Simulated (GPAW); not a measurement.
# SiC (Moissanite) (P6_3mc) in GPAW: settings compared

One crystal, SiC (Moissanite), is run at these levels: PBEsol, PBEsol+D3, PBEsol+D3(BJ), PBEsol+D3(BJ)+ATM, PBEsol+D4; tasks: relaxation of cell and atoms.

Program: GPAW 26.7.0. These are calculated values, not measurements. Logs are shortened: lines on timing, memory, paths and dates and some standing lists are left out, and cuts for length are marked. The log counts tension as positive stress, the text compression.

**1. The crystal as given**

The structure is hexagonal, space group P6_3mc (No. 186). Conventional cell: a = 3.076 Å, b = 3.076 Å, c = 5.048 Å, α = 90.00°, β = 90.00°, γ = 120.00°. Si (site symmetry 3m) is surrounded by 4 C at 1.87 to 1.94 Å. C (site symmetry 3m) has 4 Si at 1.87 to 1.94 Å as nearest neighbours.

**2. Relaxation of cell and atoms, PBEsol**

run.py

```python
from ase import Atoms
from ase.filters import FrechetCellFilter
from ase.io import write
from ase.optimize import BFGS
from gpaw import GPAW, PW, setup_paths

setup_paths.insert(0, '.')

atoms = Atoms(['Si', 'Si', 'C', 'C'],
              cell=[[3.076, 0.0, 0.0],
                    [-1.538, 2.663894142, 0.0],
                    [0.0, 0.0, 5.048]],
              scaled_positions=[[0.6666666667, 0.3333333333, 0.5],
                                [0.3333333333, 0.6666666667, 0.0],
                                [0.6666666667, 0.3333333333, 0.885],
                                [0.3333333333, 0.6666666667, 0.385]],
              pbc=True)

calc = GPAW(mode=PW(800),
            xc='PBEsol',
            kpts={'size': (7, 7, 4), 'gamma': True},
            occupations={'name': 'fermi-dirac', 'width': 0.05},
            nbands=18,
            convergence={'density': 1e-05, 'forces': 0.0001},
            maxiter=150,
            txt='gpaw.txt')
atoms.calc = calc
opt = BFGS(FrechetCellFilter(atoms), trajectory='relax.traj', logfile='-')
done = opt.run(fmax=0.02, steps=60)
calc.write('gs.gpw')
write('result.traj', atoms)
print('Converged:', done)
print('Cell:', atoms.cell.cellpar().round(4))
print('Volume:', round(atoms.get_volume(), 4))
print(atoms.get_scaled_positions().round(5))
```

Potentials or basis: PAW data sets generated in the run's folder for this functional, pw.

Command:

```console
> gpaw-setup -f PBEsol C Si
> OMP_NUM_THREADS=1 python run.py
```

gpaw.txt:

```text
__  _  _
 | _ |_)|_||  |
 |__||  | ||/\| - 26.7.0

Input parameters:
  mode=PW(ecut=800.0),
  convergence={'density': 1e-05, 'forces': 0.0001},
  kpts=MonkhorstPack(size=(7, 7, 4), gamma=True),
  maxiter=150,
  nbands=18,
  occupations=Occupations(name='fermi-dirac', width=0.05),
  xc=XC(name='PBEsol')

Diagonalizing LCAO Hamiltonian
Converting LCAO to pw mode

           C

           Si
        C

        Si

Atoms  # Å, Bohr magnetons
|   | symbol |         x |        y |        z |    initial magnetic moments |
|---|--------|-----------|----------|----------|-----------------------------|
| 0 |     Si |  1.538000 | 0.887965 | 2.524000 | ( 0.0000,  0.0000,  0.0000) |
| 1 |     Si | -0.000000 | 1.775929 | 0.000000 | ( 0.0000,  0.0000,  0.0000) |
| 2 |      C |  1.538000 | 0.887965 | 4.467480 | ( 0.0000,  0.0000,  0.0000) |
| 3 |      C | -0.000000 | 1.775929 | 1.943480 | ( 0.0000,  0.0000,  0.0000) |

Unit cell  # Å
| periodic |         x |        y |        z |  lengths |     angles |
|----------|-----------|----------|----------|----------|------------|
|      yes |  3.076000 | 0.000000 | 0.000000 | 3.076000 |  90.000000 |
|      yes | -1.538000 | 2.663894 | 0.000000 | 3.076000 |  90.000000 |
|      yes |  0.000000 | 0.000000 | 5.048000 | 5.048000 | 120.000000 |

Number of symmetries: 6
Symmetry operations  # r_c * U_cc + t_c -> r_c
|   | kind |            matrix            |
|---|------|------------------------------|
| 0 |  σ   |  1, 1, 0,  0,-1, 0,  0, 0, 1 |
| 1 |  E   |  1, 0, 0,  0, 1, 0,  0, 0, 1 |
| 2 |  C3  |  0, 1, 0, -1,-1, 0,  0, 0, 1 |
| 3 |  σ   |  0,-1, 0, -1, 0, 0,  0, 0, 1 |
| 4 |  σ   | -1, 0, 0,  1, 1, 0,  0, 0, 1 |
| 5 |  C3  | -1,-1, 0,  1, 0, 0,  0, 0, 1 |
[... 188 lines left out ...]
Gap: 2.479 eV
Transition (v -> c):
  (s=0, k=0, n=7, [0.00, 0.00, 0.00]) -> (s=0, k=22, n=8, [0.43, 0.29, 0.00])
Direct/indirect transitions are different
Direct gap: 4.015 eV
Transition at: (s=0, k=19, n=7, [0.43, 0.00, 0.00])

Stress tensor  # eV/Ang^3
|         x |         y |        z |
|-----------|-----------|----------|
| -0.019864 | -0.000000 | 0.000000 |
|  0.000000 | -0.019864 | 0.000000 |
|  0.000000 |  0.000000 | 0.012275 |

Forces  # eV/Ang
|        x |        y |        z |
|----------|----------|----------|
|  0.00000 |  0.00000 |  0.75869 |  # Si   0
| -0.00000 |  0.00000 |  0.75869 |  # Si   1
|  0.00000 |  0.00000 | -0.75867 |  # C    2
|  0.00000 | -0.00000 | -0.75865 |  # C    3
[... 10 lines left out ...]
Atoms  # Å, Bohr magnetons
|   | symbol |         x |        y |        z |    initial magnetic moments |
|---|--------|-----------|----------|----------|-----------------------------|
| 0 |     Si |  1.539129 | 0.888616 | 2.533690 | ( 0.0000,  0.0000,  0.0000) |
| 1 |     Si | -0.000000 | 1.777233 | 0.010834 | ( 0.0000,  0.0000,  0.0000) |
| 2 |      C |  1.539129 | 0.888616 | 4.454622 | ( 0.0000,  0.0000,  0.0000) |
| 3 |      C | -0.000000 | 1.777233 | 1.931766 | ( 0.0000,  0.0000,  0.0000) |

Unit cell  # Å
| periodic |         x |        y |        z |  lengths |     angles |
|----------|-----------|----------|----------|----------|------------|
|      yes |  3.078257 | 0.000000 | 0.000000 | 3.078257 |  90.000000 |
|      yes | -1.539129 | 2.665849 | 0.000000 | 3.078257 |  90.000000 |
|      yes |  0.000000 | 0.000000 | 5.045712 | 5.045712 | 120.000000 |

Number of symmetries: 6
Symmetry operations  # r_c * U_cc + t_c -> r_c
|   | kind |            matrix            |
|---|------|------------------------------|
| 0 |  σ   |  1, 1, 0,  0,-1, 0,  0, 0, 1 |
| 1 |  E   |  1, 0, 0,  0, 1, 0,  0, 0, 1 |
| 2 |  C3  |  0, 1, 0, -1,-1, 0,  0, 0, 1 |
| 3 |  σ   |  0,-1, 0, -1, 0, 0,  0, 0, 1 |
[... 224 lines left out ...]
| 2 |      C |  1.540515 | 0.889417 | 4.440640 | ( 0.0000,  0.0000,  0.0000) |
| 3 |      C | -0.000000 | 1.778833 | 1.918374 | ( 0.0000,  0.0000,  0.0000) |

Unit cell  # Å
| periodic |         x |         y |         z |  lengths |     angles |
|----------|-----------|-----------|-----------|----------|------------|
|      yes |  3.081029 |  0.000000 |  0.000000 | 3.081029 |  90.000000 |
|      yes | -1.540515 |  2.668250 | -0.000000 | 3.081029 |  90.000000 |
|      yes |  0.000000 | -0.000000 |  5.044534 | 5.044534 | 120.000000 |

Number of symmetries: 6
Symmetry operations  # r_c * U_cc + t_c -> r_c
|   | kind |            matrix            |
|---|------|------------------------------|
| 0 |  σ   |  1, 1, 0,  0,-1, 0,  0, 0, 1 |
| 1 |  E   |  1, 0, 0,  0, 1, 0,  0, 0, 1 |
| 2 |  C3  |  0, 1, 0, -1,-1, 0,  0, 0, 1 |
| 3 |  σ   |  0,-1, 0, -1, 0, 0,  0, 0, 1 |
| 4 |  σ   | -1, 0, 0,  1, 1, 0,  0, 0, 1 |
| 5 |  C3  | -1,-1, 0,  1, 0, 0,  0, 0, 1 |
[... 193 lines left out ...]
Stress tensor  # eV/Ang^3
|         x |         y |         z |
|-----------|-----------|-----------|
| -0.000765 |  0.000000 |  0.000000 |
|  0.000000 | -0.000765 |  0.000000 |
|  0.000000 |  0.000000 | -0.009489 |

Forces  # eV/Ang
|        x |       y |        z |
|----------|---------|----------|
|  0.00000 | 0.00000 | -0.04545 |  # Si   0
| -0.00000 | 0.00000 | -0.04545 |  # Si   1
|  0.00000 | 0.00000 |  0.04546 |  # C    2
|  0.00000 | 0.00000 |  0.04547 |  # C    3

Interpolating wave functions to new cell
[... 8 lines left out ...]
Atoms  # Å, Bohr magnetons
|   | symbol |         x |        y |        z |    initial magnetic moments |
|---|--------|-----------|----------|----------|-----------------------------|
| 0 |     Si |  1.540488 | 0.889401 | 2.545674 | ( 0.0000,  0.0000,  0.0000) |
| 1 |     Si | -0.000000 | 1.778802 | 0.022579 | ( 0.0000,  0.0000,  0.0000) |
| 2 |      C |  1.540488 | 0.889401 | 4.443297 | ( 0.0000,  0.0000,  0.0000) |
| 3 |      C | -0.000000 | 1.778802 | 1.920205 | ( 0.0000,  0.0000,  0.0000) |

Unit cell  # Å
| periodic |         x |         y |         z |  lengths |     angles |
|----------|-----------|-----------|-----------|----------|------------|
|      yes |  3.080976 | -0.000000 | -0.000000 | 3.080976 |  90.000000 |
|      yes | -1.540488 |  2.668204 |  0.000000 | 3.080976 |  90.000000 |
|      yes |  0.000000 |  0.000000 |  5.046187 | 5.046187 | 120.000000 |

Number of symmetries: 6
Symmetry operations  # r_c * U_cc + t_c -> r_c
|   | kind |            matrix            |
|---|------|------------------------------|
| 0 |  σ   |  1, 1, 0,  0,-1, 0,  0, 0, 1 |
| 1 |  E   |  1, 0, 0,  0, 1, 0,  0, 0, 1 |
| 2 |  C3  |  0, 1, 0, -1,-1, 0,  0, 0, 1 |
| 3 |  σ   |  0,-1, 0, -1, 0, 0,  0, 0, 1 |
| 4 |  σ   | -1, 0, 0,  1, 1, 0,  0, 0, 1 |
| 5 |  C3  | -1,-1, 0,  1, 0, 0,  0, 0, 1 |
[... 133 lines left out ...]
SCF iterations
|iter     | |      energy | eigst |  dens |force |
|---------|-|-------------|-------|-------|------|
|iter:   1| |  -31.714286 | -3.18 |       |      |
|iter:   2| |  -31.714233 | -5.93 | -2.71 |      |
|iter:   3| |  -31.713922c| -5.02 | -2.75 |      |
|iter:   4| |  -31.713916c| -6.46 | -3.55 |      |
|iter:   5| |  -31.713916c| -7.80c| -4.29 |      |
|iter:   6| |  -31.713916c| -8.70c| -5.06c|      |
|iter:   7| |  -31.713916c| -9.54c| -5.67c|-3.89 |
|iter:   8| |  -31.713916c|-10.36c| -6.19c|-4.17c|

Converged in 8 steps
Energy contributions relative to reference atoms: (reference = -17789.317351)

Energy contributions:
  Kinetic:          32.422199
  Coulomb:         -27.452344
  Zero:             -0.026806
  External:          0.000000
  Xc:              -36.656965
  Entropy:          -0.000000
  Spinorbit:         0.000000
  ----------------------------
  Free energy:     -31.713916
  Extrapolated:    -31.713916
[... 57 lines left out ...]
Atoms  # Å, Bohr magnetons
|   | symbol |         x |        y |        z |    initial magnetic moments |
|---|--------|-----------|----------|----------|-----------------------------|
| 0 |     Si |  1.540597 | 0.889464 | 2.546594 | ( 0.0000,  0.0000,  0.0000) |
| 1 |     Si | -0.000000 | 1.778928 | 0.022359 | ( 0.0000,  0.0000,  0.0000) |
| 2 |      C |  1.540597 | 0.889464 | 4.445537 | ( 0.0000,  0.0000,  0.0000) |
| 3 |      C | -0.000000 | 1.778928 | 1.921303 | ( 0.0000,  0.0000,  0.0000) |

Unit cell  # Å
| periodic |         x |        y |         z |  lengths |     angles |
|----------|-----------|----------|-----------|----------|------------|
|      yes |  3.081194 | 0.000000 | -0.000000 | 3.081194 |  90.000000 |
|      yes | -1.540597 | 2.668392 |  0.000000 | 3.081194 |  90.000000 |
|      yes |  0.000000 | 0.000000 |  5.048469 | 5.048469 | 120.000000 |

Number of symmetries: 6
Symmetry operations  # r_c * U_cc + t_c -> r_c
|   | kind |            matrix            |
|---|------|------------------------------|
| 0 |  σ   |  1, 1, 0,  0,-1, 0,  0, 0, 1 |
| 1 |  E   |  1, 0, 0,  0, 1, 0,  0, 0, 1 |
| 2 |  C3  |  0, 1, 0, -1,-1, 0,  0, 0, 1 |
| 3 |  σ   |  0,-1, 0, -1, 0, 0,  0, 0, 1 |
| 4 |  σ   | -1, 0, 0,  1, 1, 0,  0, 0, 1 |
| 5 |  C3  | -1,-1, 0,  1, 0, 0,  0, 0, 1 |
[... 192 lines left out ...]
Stress tensor  # eV/Ang^3
|         x |         y |         z |
|-----------|-----------|-----------|
| -0.001101 |  0.000000 |  0.000000 |
|  0.000000 | -0.001101 |  0.000000 |
|  0.000000 |  0.000000 | -0.005147 |

Forces  # eV/Ang
|        x |       y |        z |
|----------|---------|----------|
|  0.00000 | 0.00000 |  0.01404 |  # Si   0
|  0.00000 | 0.00000 |  0.01405 |  # Si   1
| -0.00000 | 0.00000 | -0.01402 |  # C    2
|  0.00000 | 0.00000 | -0.01403 |  # C    3

Interpolating wave functions to new cell
[... 8 lines left out ...]
Atoms  # Å, Bohr magnetons
|   | symbol |         x |        y |        z |    initial magnetic moments |
|---|--------|-----------|----------|----------|-----------------------------|
| 0 |     Si |  1.540930 | 0.889656 | 2.549770 | ( 0.0000,  0.0000,  0.0000) |
| 1 |     Si | -0.000000 | 1.779313 | 0.022565 | ( 0.0000,  0.0000,  0.0000) |
| 2 |      C |  1.540930 | 0.889656 | 4.450593 | ( 0.0000,  0.0000,  0.0000) |
| 3 |      C | -0.000000 | 1.779313 | 1.923387 | ( 0.0000,  0.0000,  0.0000) |

Unit cell  # Å
| periodic |         x |         y |        z |  lengths |     angles |
|----------|-----------|-----------|----------|----------|------------|
|      yes |  3.081860 | -0.000000 | 0.000000 | 3.081860 |  90.000000 |
|      yes | -1.540930 |  2.668969 | 0.000000 | 3.081860 |  90.000000 |
|      yes |  0.000000 | -0.000000 | 5.054411 | 5.054411 | 120.000000 |

Number of symmetries: 6
Symmetry operations  # r_c * U_cc + t_c -> r_c
|   | kind |            matrix            |
|---|------|------------------------------|
| 0 |  σ   |  1, 1, 0,  0,-1, 0,  0, 0, 1 |
| 1 |  E   |  1, 0, 0,  0, 1, 0,  0, 0, 1 |
| 2 |  C3  |  0, 1, 0, -1,-1, 0,  0, 0, 1 |
| 3 |  σ   |  0,-1, 0, -1, 0, 0,  0, 0, 1 |
| 4 |  σ   | -1, 0, 0,  1, 1, 0,  0, 0, 1 |
| 5 |  C3  | -1,-1, 0,  1, 0, 0,  0, 0, 1 |
[... 199 lines left out ...]
Forces  # eV/Ang
|        x |        y |        z |
|----------|----------|----------|
|  0.00000 | -0.00000 |  0.01718 |  # Si   0
| -0.00000 |  0.00000 |  0.01720 |  # Si   1
|  0.00000 |  0.00000 | -0.01714 |  # C    2
| -0.00000 |  0.00000 | -0.01717 |  # C    3

# Writing to gs.gpw (mode='')
```

It took 2.4 min on 1 thread of Intel Xeon Platinum 8488C (Sapphire Rapids), shared host; peak memory 0.23 GiB.

Results:

```yaml
Free_energy: -31.7143 eV
Relaxed_volume: 10.39 Å³/atom
Relaxed_cell: a = 3.082 Å, b = 3.082 Å, c = 5.054 Å, α = 90.00°, β = 90.00°, γ = 120.00°
Space_group_after_relaxing_to_0.05_Å: P6_3mc (No. 186)
Energy_gained_by_relaxing: 9.4 meV/atom
Ionic_steps: 6
Pressure_after_relaxing: 0.0 GPa
Largest_force_after_relaxing: 0.017 eV/Å
Band_gap_on_the_k_mesh: 2.45 eV, indirect (least direct gap 3.90 eV)
```

Forces on the atoms (eV/Å):
```
Si   0.000  0.000  0.017
Si   0.000  0.000  0.017
C    0.000  0.000 -0.017
C    0.000  0.000 -0.017
```

Stress tensor (GPa, compression positive):
```
-0.02  0.00  0.00
 0.00 -0.02  0.00
 0.00  0.00  0.15
```

Step by step:
```
step  energy change (eV)  largest force (eV/Å)  pressure (GPa)  volume (Å³)
   1              0.0000                0.7587            1.47        41.36
   2             -0.0267                0.4134            1.03        41.41
   3             -0.0370                0.0455            0.59        41.47
   4             -0.0372                0.0019            0.52        41.48
   5             -0.0373                0.0141            0.39        41.51
   6             -0.0376                0.0172            0.04        41.57
```

Final structure:
```yaml
crystal:
  lattice:
    - [3.08186, 0.00000, 0.00000]
    - [-1.54093, 2.66897, 0.00000]
    - [0.00000, 0.00000, 5.05441]
  atoms:
    - { symbol: Si, position: [0.66667, 0.33333, 0.50446] }
    - { symbol: Si, position: [0.33333, 0.66667, 0.00446] }
    - { symbol: C, position: [0.66667, 0.33333, 0.88054] }
    - { symbol: C, position: [0.33333, 0.66667, 0.38054] }
```

Levels at points of the mesh, in eV from the valence-band top:
| k point | band 4 | band 5 | band 6 | band 7 | band 8 | band 9 | band 10 | band 11 | band 12 | band 13 |
| --- | --- | --- | --- | --- | --- | --- | --- | --- | --- | --- |
| (0.00, 0.00, 0.00) | -1.33 | -1.33 | -0.10 | 0.00 | 0.00 | 4.69 | 6.14 | 6.55 | 6.55 | 7.64 |
| (0.00, 0.00, 0.50) | -4.45 | -0.72 | -0.72 | -0.72 | -0.72 | 5.78 | 5.78 | 7.24 | 7.24 | 7.24 |

Caveat: the real-space grid changes only in steps as the cell moves; an odd mesh through Γ misses points on the zone boundary, where band edges often lie. Zero-point motion and thermal expansion aren't in these numbers.

**3. Relaxation of cell and atoms, PBEsol+D3**

run.py: that of step 2 with these lines changed.

```diff
@@ -1,2 +1,3 @@
 from ase import Atoms
+from ase.calculators.mixing import SumCalculator
 from ase.filters import FrechetCellFilter
@@ -4,2 +5,3 @@
 from ase.optimize import BFGS
+from dftd3.ase import DFTD3
 from gpaw import GPAW, PW, setup_paths
@@ -26,3 +28,3 @@
             txt='gpaw.txt')
-atoms.calc = calc
+atoms.calc = SumCalculator([calc, DFTD3(method='pbesol', damping='d3zero')])
 opt = BFGS(FrechetCellFilter(atoms), trajectory='relax.traj', logfile='-')
```

Potentials or basis: PAW data sets generated in the run's folder for this functional, pw.

Command:

```console
> gpaw-setup -f PBEsol C Si
> OMP_NUM_THREADS=1 python run.py
```

Run time: 2.1 min. Hardware: 1 thread of Intel Xeon Platinum 8488C (Sapphire Rapids), shared host; peak memory 0.24 GiB.

The run converged. Its results:

```yaml
Free_energy: -32.1681 eV
Relaxed_volume: 10.32 Å³/atom
Relaxed_cell: a = 3.075 Å, b = 3.075 Å, c = 5.042 Å, α = 90.00°, β = 90.00°, γ = 120.00°
Space_group_after_relaxing_to_0.05_Å: P6_3mc (No. 186)
Energy_gained_by_relaxing: 9.0 meV/atom
Ionic_steps: 6
Pressure_after_relaxing: 0.0 GPa
Largest_force_after_relaxing: 0.007 eV/Å
Band_gap_on_the_k_mesh: 2.43 eV, indirect (least direct gap 3.91 eV)
Dispersion_energy_per_atom: -0.114 eV
```

Forces in eV/Å, atoms in the order of the input:
```
Si   0.000  0.000  0.007
Si   0.000  0.000  0.007
C    0.000  0.000 -0.007
C    0.000  0.000 -0.007
```

Stress tensor (GPa, compression positive):
```
0.02 0.00 0.00
0.00 0.02 0.00
0.00 0.00 0.10
```

Step by step:
```tsv
step	energy change (eV)	largest force (eV/Å)	pressure (GPa)	volume (Å³)
1	0.0000	0.7517	-0.15	41.36
2	-0.0259	0.4107	-0.32	41.36
3	-0.0356	0.0458	-0.29	41.34
4	-0.0358	0.0053	-0.26	41.33
5	-0.0358	0.0088	-0.21	41.32
6	-0.0359	0.0067	0.04	41.28
```

Final structure:
```
Si C
1.0
     3.07453    0.00000    0.00000
    -1.53726    2.66262    0.00000
     0.00000    0.00000    5.04246
Si C
2 2
Cartesian
  1.5373 0.8875 2.5439
  0.0000 1.7751 0.0227
  1.5373 0.8875 4.4399
  0.0000 1.7751 1.9187
```

Levels at points of the mesh, in eV from the valence-band top:
```tsv
k point	band 6	band 7	band 8	band 9	band 10	band 11
(0.00, 0.00, 0.00)	-0.10	0.00	0.00	4.75	6.21	6.59
(0.00, 0.00, 0.50)	-0.72	-0.72	-0.72	5.84	5.84	7.28
```

Caveat: the real-space grid changes only in steps as the cell moves; an odd mesh through Γ misses points on the zone boundary, where band edges often lie. As with any semilocal functional, this PBEsol gap is likely too small.

**4. Relaxation of cell and atoms, PBEsol+D3(BJ)**

run.py: that of step 3 with these lines changed.

```diff
@@ -28,3 +28,3 @@
             txt='gpaw.txt')
-atoms.calc = SumCalculator([calc, DFTD3(method='pbesol', damping='d3zero')])
+atoms.calc = SumCalculator([calc, DFTD3(method='pbesol', damping='d3bj')])
 opt = BFGS(FrechetCellFilter(atoms), trajectory='relax.traj', logfile='-')
```

Command:

```console
> gpaw-setup -f PBEsol C Si
> OMP_NUM_THREADS=1 python run.py
```

Run time: 2.4 min. Hardware: 1 thread of Intel Xeon Platinum 8488C (Sapphire Rapids), shared host; peak memory 0.29 GiB.

The run converged. Its results:

```
Free energy                            : -32.6841 eV
Relaxed volume                         : 10.22 Å³/atom
Relaxed cell                           : a = 3.065 Å, b = 3.065 Å, c = 5.026 Å, α = 90.00°, β = 90.00°, γ = 120.00°
Space group after relaxing (to 0.05 Å) : P6_3mc (No. 186)
Energy gained by relaxing              : 9.9 meV/atom
Ionic steps                            : 7
Pressure after relaxing                : 0.0 GPa
Largest force after relaxing           : 0.007 eV/Å
Band gap on the k mesh                 : 2.42 eV, indirect (least direct gap 3.93 eV)
Dispersion energy per atom             : -0.245 eV
```

Forces on the atoms (eV/Å):
```
Si   0.000  0.000  0.007
Si   0.000  0.000  0.007
C    0.000  0.000 -0.007
C    0.000  0.000 -0.007
```

Stress tensor (GPa, compression positive):
```
-0.01  0.00  0.00
 0.00 -0.01  0.00
 0.00  0.00  0.12
```

Step by step:
```tsv
step	energy change (eV)	largest force (eV/Å)	pressure (GPa)	volume (Å³)
1	0.0000	0.7580	-2.33	41.36
2	-0.0272	0.4157	-2.18	41.30
3	-0.0384	0.0696	-1.51	41.16
4	-0.0390	0.0144	-1.33	41.12
5	-0.0395	0.0303	-0.71	41.01
6	-0.0397	0.0258	-0.13	40.91
7	-0.0397	0.0072	0.03	40.88
```

Final structure:
```cif
data_structure
_symmetry_space_group_name_H-M 'P 1'
_symmetry_Int_Tables_number 1
_cell_length_a 3.0646
_cell_length_b 3.0646
_cell_length_c 5.0262
_cell_angle_alpha 90.000
_cell_angle_beta 90.000
_cell_angle_gamma 120.000
_cell_volume 40.88
loop_
_atom_site_label
_atom_site_type_symbol
_atom_site_fract_x
_atom_site_fract_y
_atom_site_fract_z
_atom_site_occupancy
Si1 Si 0.66667 0.33333 0.50454 1
Si2 Si 0.33333 0.66667 0.00454 1
C1 C 0.66667 0.33333 0.88046 1
C2 C 0.33333 0.66667 0.38046 1
```

Levels at points of the mesh, in eV from the valence-band top:
```
           k point  band 4  band 5  band 6  band 7  band 8  band 9  band 10  band 11  band 12  band 13
(0.00, 0.00, 0.00)   -1.33   -1.33   -0.11    0.00    0.00    4.83     6.31     6.65     6.65     7.78
(0.00, 0.00, 0.50)   -4.48   -0.72   -0.72   -0.72   -0.72    5.93     5.93     7.33     7.33     7.33
```

Caveat: the real-space grid changes only in steps as the cell moves; an odd mesh through Γ misses points on the zone boundary, where band edges often lie. PBEsol gaps usually lie below the measured ones, often by a third to a half.

[end of part 1 of 2]
